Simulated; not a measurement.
**RhS₂, a database entry at a rescaled volume**

```
Rh S
1.0
     5.55075    0.00000    0.00000
     0.00000    5.55075    0.00000
     0.00000    0.00000    5.55075
Rh S
4 8
Cartesian
  0.0000 0.0000 0.0000
  2.7754 0.0000 2.7754
  2.7754 2.7754 0.0000
  0.0000 2.7754 2.7754
  2.1315 2.1315 2.1315
  0.6439 3.4193 4.9069
  4.9069 0.6439 3.4193
  3.4193 4.9069 0.6439
  3.4193 3.4193 3.4193
  4.9069 2.1315 0.6439
  0.6439 4.9069 2.1315
  2.1315 0.6439 4.9069
```

Method: PBE, no spin polarisation; PAW, plane waves to 420 eV, 6×6×6 Γ-centred mesh, fermi-dirac occupations (width 0.1 eV), atoms fixed.

Question: What is the formation energy?

Answer: -0.30 eV an atom against the elements' usual phases (free molecules for gases, crystals otherwise, with no correction for O₂ or N₂), so it is bound against them; other compounds may still compete. Relaxing would lower it.

Question: Is the cell too large or too small?

Answer: The pressure is 18.2 GPa (compression positive), so with the atoms held at these fractions the cell would first expand.

Question: Are the atoms at rest?

Answer: Nearly at rest: the largest force is 0.002 eV/Å.

Question: Metal or insulator?

Answer: It is a metal, with about 8.9 states/eV a cell as the mean within 0.25 eV of the Fermi level, mostly Rh d (45 %) and S p (39 %).

Origin: a database entry at a rescaled volume. Caveats: many states at the Fermi level without spin polarisation, so a magnetic state may lie lower; atoms or cell far from equilibrium.

The run behind this (12 atoms in its input) took 2 min (wall time) on one thread (processor not recorded). The command was `dft run input.yaml --threads 1 --pin off --max-ram 2560MiB --backend cpu --events-out ev --progress --plain --runs-dir out`. The program was a development build.
